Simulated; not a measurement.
# TaS2 (P-3m1): further runs

Aim: see how the results for TaS2 move with the level of theory and the settings. Levels: PBE, PBE+D3(BJ), RPBE-LYP. Tasks: single point, relaxation of cell and atoms.

Program: an electronic-structure code. These are calculated values, not measurements. Logs are shortened: lines on timing, memory, paths and dates and some standing lists are left out, and cuts for length are marked.

## Step 1: Starting point

Symmetry: P-3m1, No. 164, trigonal system. Conventional cell: a = 3.350 Å, b = 3.350 Å, c = 5.860 Å, α = 90.00°, β = 90.00°, γ = 120.00°. Around Ta (site symmetry -3m) lie 6 S at 2.43 Å. S (site symmetry 3m) has 3 Ta at 2.43 Å as nearest neighbours.

## Step 2: Single point, PBE

Input file input.yaml:

```yaml
crystal:
  lattice:
    - [3.35, 0.0, 0.0]
    - [-1.675, 2.9011851027, 0.0]
    - [0.0, 0.0, 5.86]
  atoms:
    - { symbol: Ta, position: [0.0, 0.0, 0.0] }
    - { symbol: S, position: [0.6666666667, 0.3333333333, 0.75] }
    - { symbol: S, position: [0.3333333333, 0.6666666667, 0.25] }
kpoints:
  mp_grid: { grid: [6, 6, 4] }
scf:
  occupations: { method: fermi_dirac, width: 0.04 }
hamiltonian:
  xc: pbe
  pseudopotentials: { kind: all_electron, lapw: { basis_error: 0.002 } }
output:
  forces: true
  stress: true
  eigenvalues: true
```

Potentials or basis: all-electron LAPW, scalar-relativistic.

Started as:

```
$ dft run input.yaml --threads 2 --pin off --max-ram 6144MiB --backend cpu --events-out ev --progress --plain --runs-dir out
```

Output:

```text
Warning: RAYON_NUM_THREADS=2 ignored (pool sized by the plan → 2); use --threads N
LAPW: plane waves up to 8.233 Å⁻¹, error target 2.0e-3 eV per atom; small_component_spin mean_spin; S in spheres of 1.032 Å, 14 of its electrons in bands, Dirac shells []; Ta in spheres of 1.394 Å, 37 of its electrons in bands, Dirac shells [] (how accurate: hamiltonian.pseudopotentials.lapw.basis_error, Limitations)
Engine: dft, x86_64-unknown-linux-gnu
Pseudopotentials: kind: all_electron
Pseudopotential: Ta, LAPW, valence charge 37, lapw/all_electron/scalar/gaussian/Ta, Koelling and Harmon's equation, gaussian nucleus
Pseudopotential: S, LAPW, valence charge 14, lapw/all_electron/scalar/gaussian/S, Koelling and Harmon's equation, gaussian nucleus
Functional definition: PBE
  parameter kappa = 0.804
  parameter beta = 0.06672455060314922
  exchange = pbe_x(kappa = kappa, mu = beta*pi^2/3)
  correlation = pbe_c(beta = beta)
Crystal: 3 atoms, lattice volume = 56.953 Å³
Basis set: ecut = 258.27480182319874 eV, 549 PW (Γ), exchange–correlation at level 2
Bands: 39, of which v1, the nominal top of the filled ones, is band 33 counted from 1 (32 counted from 0)
Symmetry: 12 space group operations
Space group: P-3m1 (ITA 164), of the structure as read, at distance tolerance 3.8e-5 Å
k-points: 24 of 144
Non-local potential: Ta, projectors of the file, none
Non-local potential: S, projectors of the file, none
Initial density: superposition of atomic densities (chi_scale 0.1, normalization cell, long waves kept (reshape's long-wave potential 0.17 eV rms))
Initial wavefunctions: plane waves of lowest kinetic energy (no species holds an atomic orbital)
Functional: x = pbe(κ = 0.804, μ = 0.2195149727645171), c = pbe(β = 0.06672455060314922)
iter 1 solved again at ethr=2.12e-3 eV; its pass at ethr=1.00e-1 eV (dr2=1.38e0 eV) is discarded
SCF iter   1: F=—  HF=-446297.970855 eV  |F-HF|=—  |Δ(HF+E_count)|=         —  Δρ=4.44e-2  dr2=1.38e0  ethr=2.12e-3  ⟨swp⟩=2.0  Hψ=6247  notcnv=0
preconditioner: auto → LDOS  [metal: Δε(μ)=0.092 eV  Ē_g=16.409 eV  σ=0.040 eV  W_gap=0.42  n_scr=22 (ndim 8)  ℏωp=27.4 eV  f_vac=0.111  D(μ)=2.95/eV (n_scr^D=34)  β→1.0]
SCF iter   2: F=—  HF=-446297.548867 eV  |F-HF|=—  |Δ(HF+E_count)|=   4.22e-1  Δρ=2.25e-2  dr2=3.98e-1  ethr=2.12e-3  ⟨swp⟩=3.0  Hψ=3131  notcnv=0
SCF iter   3: F=—  HF=-446297.492926 eV  |F-HF|=—  |Δ(HF+E_count)|=   5.59e-2  Δρ=8.68e-3  dr2=6.20e-2  ethr=6.13e-4  ⟨swp⟩=3.0  Hψ=3062  notcnv=0
SCF iter   4: F=—  HF=-446297.434603 eV  |F-HF|=—  |Δ(HF+E_count)|=   5.83e-2  Δρ=5.88e-3  dr2=2.24e-2  ethr=9.54e-5  ⟨swp⟩=2.0  Hψ=2786  notcnv=0
SCF iter   5: F=—  HF=-446297.419152 eV  |F-HF|=—  |Δ(HF+E_count)|=         —  Δρ=1.99e-3  dr2=2.62e-3  ethr=3.44e-5  ⟨swp⟩=2.1  Hψ=2715  notcnv=0
the basis was enlarged: its passes take 2.2 MiB over the memory plan, 2 of 2 planned eigensolver slots
iter 6 solved again at ethr=2.70e-7 eV; its pass at ethr=4.04e-6 eV (dr2=1.76e-4 eV) is discarded
SCF iter   6: F=—  HF=-446297.418018 eV  |F-HF|=—  |Δ(HF+E_count)|=   1.13e-3  Δρ=4.73e-4  dr2=1.75e-4  ethr=2.70e-7  ⟨swp⟩=2.0  Hψ=4584  notcnv=0
SCF iter   7: F=—  HF=-446297.417958 eV  |F-HF|=—  |Δ(HF+E_count)|=   5.96e-5  Δρ=7.48e-5  dr2=5.54e-6  ethr=2.70e-7  ⟨swp⟩=2.0  Hψ=2664  notcnv=0
SCF iter   8: F=-446297.417957 eV  HF=-446297.417957 eV  |F-HF|=1.38e-8  |Δ(HF+E_count)|=   1.30e-6  Δρ=9.05e-6  dr2=7.27e-8  ethr=8.53e-9  ⟨swp⟩=2.0  Hψ=2665  notcnv=0
SCF 1 converged in 8 iterations: F = -446297.417957 eV  dr2 = 7.27e-8
SCF converged after 8 iterations
Free energy (F): -446297.417957 eV
Harris-Foulkes:  -446297.417957 eV  (|F-HF|=1.38e-8)
Internal energy: -446297.401343 eV  (E = F + TS)
E sigma→0 (E₀):  -446297.409650 eV
Entropy (-TS):   -0.016614 eV (-5.538 meV/atom)
Fermi energy:    13.287237 eV
--- Per-component energies (eV) ---
  E_band       = -4685.964283
  E_kinetic    = 495766.897525
  E_xc         = -10021.334470
  E_electrostatic = -932042.964398  (all electrons and nuclei)
  E_smearing   = -0.016614  (= −TS)
  E_closure    = 0.000000  (closes the sum)
  E_atoms      = -446276.534439  (free atoms, spherical and without spin; not in F)
  Σ components = -446297.417957   (vs F -446297.417957, Δ=0.00e0)
  Basis errors (estimates in eV, not in F): energy 9.3e-4 per atom: plane waves 8.4e-4 (4.9e-4 summed), levels above the bands 4.1e-76, relativity 7.5e-8, radial functions 9.1e-5, core shells 2.7e-6; eigenvalues (radial functions only) 2.8e-6; not estimated: angular momenta, meshes, grids; target (lapw.basis_error) 2.0e-3; muffin-tin radii S 1.032 Å, Ta 1.394 Å
--- Forces (eV/Å), atoms counted from 1 ---
  atom   1  Ta    -0.00000000     0.00000000     0.00000000
  atom   2  S     -0.00000000     0.00000000    -1.12876820
  atom   3  S      0.00000000    -0.00000000     1.12876820
  max |Σ_I F_I| component: 1.16e-18 eV/Å
--- Stress (GPa, compression-positive) ---
        8.261290       0.000000       0.000000
       -0.000000       8.261290       0.000000
        0.000000       0.000000      11.301359
  P = ⅓ Tr σ = 9.2746 GPa (92.746 kbar)
--- Band table (eV; the first three rows and the last of 24) ---
  k-point 0: bands = ["-204.3849", "-204.3849", "-204.3616", "-204.3513", "-204.3513", "-192.6176", "-192.6176", "-137.3906", "-137.3906", "-137.3906", "-137.3906", "-137.3824", "-137.3824", "-55.4437", "-21.9568", "-21.9226", "-21.9226", "-7.3034", "-7.2700", "-7.2512", "-7.2512", "-7.2432", "-7.2308", "-7.2308", "-1.9183", "0.1726", "6.2528", "8.9822", "8.9822", "11.8885", "12.4433", "12.4433", "13.2926", "13.2926", "13.5384", "17.3351", "17.3351", "18.4174", "18.8136"]
  k-point 1: bands = ["-204.3849", "-204.3849", "-204.3616", "-204.3513", "-204.3513", "-192.6176", "-192.6176", "-137.3906", "-137.3906", "-137.3906", "-137.3906", "-137.3824", "-137.3824", "-55.4437", "-21.9569", "-21.9226", "-21.9226", "-7.3034", "-7.2699", "-7.2512", "-7.2512", "-7.2432", "-7.2308", "-7.2308", "-1.8013", "-0.0640", "6.7673", "8.9965", "8.9965", "10.7492", "12.3733", "12.3733", "13.2781", "13.2781", "14.1729", "17.5374", "17.5374", "18.4678", "19.5432"]
  k-point 2: bands = ["-204.3849", "-204.3849", "-204.3616", "-204.3513", "-204.3513", "-192.6176", "-192.6176", "-137.3906", "-137.3906", "-137.3905", "-137.3905", "-137.3824", "-137.3824", "-55.4437", "-21.9570", "-21.9226", "-21.9226", "-7.3034", "-7.2699", "-7.2512", "-7.2512", "-7.2432", "-7.2308", "-7.2308", "-1.6520", "-0.3234", "7.5029", "9.0111", "9.0111", "9.6732", "12.3059", "12.3059", "13.2633", "13.2633", "14.4973", "17.7540", "17.7540", "18.6743", "20.3436"]
  k-point 23: bands = ["-204.3849", "-204.3849", "-204.3616", "-204.3513", "-204.3513", "-192.6176", "-192.6176", "-137.3906", "-137.3906", "-137.3906", "-137.3906", "-137.3824", "-137.3824", "-55.4288", "-22.1337", "-22.1337", "-21.8887", "-7.2905", "-7.2797", "-7.2501", "-7.2501", "-7.2364", "-7.2364", "-7.2327", "0.2633", "0.2633", "7.6583", "7.6583", "7.7696", "9.4545", "9.6846", "9.6846", "14.5194", "14.7236", "14.7236", "18.3458", "18.3458", "20.7668", "21.3687"]
```

Wall time 4.2 s (2 threads of Intel Xeon Platinum 8488C (Sapphire Rapids), shared host); peak memory 0.38 GiB.

What came out:

```yaml
Free_energy: -446297.4180 eV
Pressure: 9.3 GPa
Largest_force: 1.129 eV/Å
Band_gap_on_the_k_mesh: none (metal or under the smearing width)
```

Forces on the atoms (eV/Å):
```
Ta   0.000  0.000  0.000
S    0.000  0.000 -1.129
S    0.000  0.000  1.129
```

Caveat: the k mesh is coarse (spacing up to 0.36 Å⁻¹), so the values aren't converged; the k mesh is thin for a metal, which can move the energy by tens of meV per atom; this functional lacks dispersion, which binds the layers, so the pressure and a relaxed spacing across them are unreliable; forces of over 1 eV/Å show positions far from the minimum, so gaps and moduli don't describe the material at rest. Spin-orbit coupling is left out, which matters for the levels of Ta.

## Step 3: Single point, PBE+D3(BJ) (volume scaled by 0.88)

Input file input.yaml:

```yaml
crystal:
  lattice: { a: 3.2102513, b: 3.2102513, c: 5.61554407, alpha: 90.0, beta: 90.0, gamma: 120.0 }
  space_group: 164
  setting: { hermann_mauguin: P-3m1 }
  reduce_to_primitive: true
  atoms:
    - { symbol: Ta, position: [0.0, 0.0, 0.0] }
    - { symbol: S, position: [0.6666666667, 0.3333333333, 0.75] }
kpoints:
  mp_grid: { kspacing: 0.25 }
scf:
  occupations: { method: fermi_dirac, width: 0.1 }
hamiltonian:
  xc: pbe
  dispersion: d3bj
  pseudopotentials: { kind: all_electron, lapw: { basis_error: 0.001 } }
output:
  forces: true
  stress: true
  eigenvalues: true
  xc_energy_on_converged_density: [lda, pbesol, rpbe]
```

Potentials or basis: all-electron LAPW, scalar-relativistic.

Started as:

```
$ dft run input.yaml --threads 2 --pin off --max-ram 6144MiB --backend cpu --events-out ev --progress --plain --runs-dir out
```

It took 12 s on 2 threads of Intel Xeon Platinum 8488C (Sapphire Rapids), shared host; peak memory 0.56 GiB.

It converged, with:

```yaml
Free_energy: -446297.9856 eV
Pressure: 30.4 GPa
Largest_force: 3.854 eV/Å
Band_gap_on_the_k_mesh: none (metal or under the smearing width)
```

Forces in eV/Å, atoms in the order of the input:
```
Ta   0.000  0.000  0.000
S    0.000  0.000 -3.854
S    0.000  0.000  3.854
```

Stress tensor (GPa, compression positive):
```
28.75  0.00  0.00
 0.00 28.75  0.00
 0.00  0.00 33.64
```

Levels at points of the mesh, in eV from the Fermi level:
```
            k point  band 32  band 33  band 34  band 35  band 36  band 37  band 38  band 39  band 40  band 41
 (0.00, 0.00, 0.00)    -4.76    -1.31    -0.62    -0.62    -0.04    -0.04     0.19     4.65     4.65     5.35
(0.00, -0.50, 0.00)    -4.98    -4.55    -3.70    -2.28    -0.86     2.97     3.69     4.76     5.75     6.09
```

Caveat: pairwise dispersion overbinds metals, which lowers pressure and volume.

## Step 4: Relaxation of cell and atoms, RPBE-LYP, collinear spin, random start

Input file input.yaml:

```yaml
crystal:
  lattice:
    - [3.35, 0.0, 0.0]
    - [-1.675, 2.9011851027, 0.0]
    - [0.0, 0.0, 5.86]
  atoms:
    - { symbol: Ta, position: [0.0, 0.0, 0.0], spin: -0.28 }
    - { symbol: S, position: [0.6666666667, 0.3333333333, 0.75] }
    - { symbol: S, position: [0.3333333333, 0.6666666667, 0.25] }
kpoints:
  mp_grid: { grid: [9, 9, 5] }
scf:
  occupations: { method: cold, width: 0.025 }
  lower_state_search: "off"
hamiltonian:
  xc: { exchange: rpbe, correlation: lyp }
  pseudopotentials: { kind: all_electron, lapw: { basis_error: 0.001 } }
magnetization:
  spin_polarized: true
output:
  forces: true
  stress: true
relax:
  f_tol: 0.02
  max_steps: 60
  cell: {}
```

Started as:

```
$ dft run input.yaml --threads 2 --pin off --max-ram 6144MiB --backend cpu --events-out ev --progress --plain --runs-dir out
```

It took 3.7 min on 2 threads of Intel Xeon Platinum 8488C (Sapphire Rapids), shared host; peak memory 0.77 GiB.

It converged, with:

```
Free energy                            : -446307.0309 eV
Relaxed volume                         : 27.08 Å³/atom
Relaxed cell                           : a = 3.496 Å, b = 3.496 Å, c = 7.677 Å, α = 90.00°, β = 90.00°, γ = 120.00°
Space group after relaxing (to 0.05 Å) : P-3m1 (No. 164)
Energy gained by relaxing              : 173.5 meV/atom
Ionic steps                            : 11
Pressure after relaxing                : 0.0 GPa
Band gap on the k mesh                 : none (metal or under the smearing width)
Net moment                             : 0.00 μB per cell
Absolute moment                        : 0.00 μB per cell
```

The path:
```
step  energy change (eV)  largest force (eV/Å)  volume (Å³)
   1              0.0000                1.6005        56.95
   2             -0.4086                0.3541        65.10
   3             -0.4608                0.2836        69.32
   4             -0.4923                0.1399        71.01
   5             -0.5097                0.0299        73.48
   6             -0.5166                0.0430        76.12
   7             -0.5197                0.0019        78.68
   8             -0.5203                0.0398        80.26
   9             -0.5205                0.0145        81.29
  10             -0.5205                0.0009        81.24
  11             -0.5206                0.0009        81.24
```

Final structure:
```yaml
crystal:
  lattice:
    - [3.49558, 0.00000, 0.00000]
    - [-1.74779, 3.02726, 0.00000]
    - [0.00000, 0.00000, 7.67672]
  atoms:
    - { symbol: Ta, position: [0.00000, 0.00000, 0.00000] }
    - { symbol: S, position: [0.66667, 0.33333, 0.80174] }
    - { symbol: S, position: [0.33333, 0.66667, 0.19826] }
```

Levels at points of the mesh, in eV from the Fermi level:
Spin up:
```csv
k point,band 32,band 33,band 34,band 35,band 36,band 37,band 38,band 39
"(0.00, 0.00, 0.00)",-3.88,-2.23,-1.02,-1.02,0.01,0.01,0.42,3.66
```
Spin down:
```tsv
k point	band 33	band 34	band 35	band 36	band 37	band 38
(0.00, 0.00, 0.00)	-2.23	-1.02	-1.02	0.01	0.01	0.42
```

Caveat: the volume moved by over 15 %; the starting moments weren't kept. Zero-point motion and thermal expansion aren't in these numbers.

## Step 5: Summary

| task | level | spin | cell | k mesh | cutoff (eV) | smearing | other functionals evaluated on the density | search for lower states | basis error allowed | other keys | mesh quality | gap on the mesh (eV) | pressure (GPa) | largest force (eV/Å) |
| --- | --- | --- | --- | --- | --- | --- | --- | --- | --- | --- | --- | --- | --- | --- |
| single point | PBE | off | as given | 6 × 6 × 4 | 258 | fermi-dirac 0.04 eV | - | - | 0.002 eV/atom | - | coarse | none | 9.3 | 1.13 |
| single point | PBE+D3(BJ) | off | volume scaled by 0.88 | - | 316 | fermi-dirac 0.1 eV | LDA, PBEsol, RPBE | - | 0.001 eV/atom | - | not flagged | none | 30.4 | 3.85 |
| relaxation of cell and atoms | RPBE-LYP | collinear, random start | relaxed | 9 × 9 × 5 | - | cold 0.025 eV | - | off | 0.001 eV/atom | scf.occupations.method = cold; scf.occupations.width = 0.025 | not flagged | none | 0.0 | - |

Alike in all rows: potentials or basis all-electron LAPW, scalar-relativistic.

Caveats: some runs use coarse meshes; the k mesh is thin for a metal, which can move the energy by tens of meV per atom (some runs); this functional lacks dispersion, which binds the layers, so the pressure and a relaxed spacing across them are unreliable (some runs); forces of over 1 eV/Å show positions far from the minimum, so gaps and moduli don't describe the material at rest (some runs); pairwise dispersion overbinds metals, which lowers pressure and volume (some runs); the volume moved by over 15 % (some runs); the starting moments weren't kept (some runs).

Compare energies only between runs with the same functional and basis.
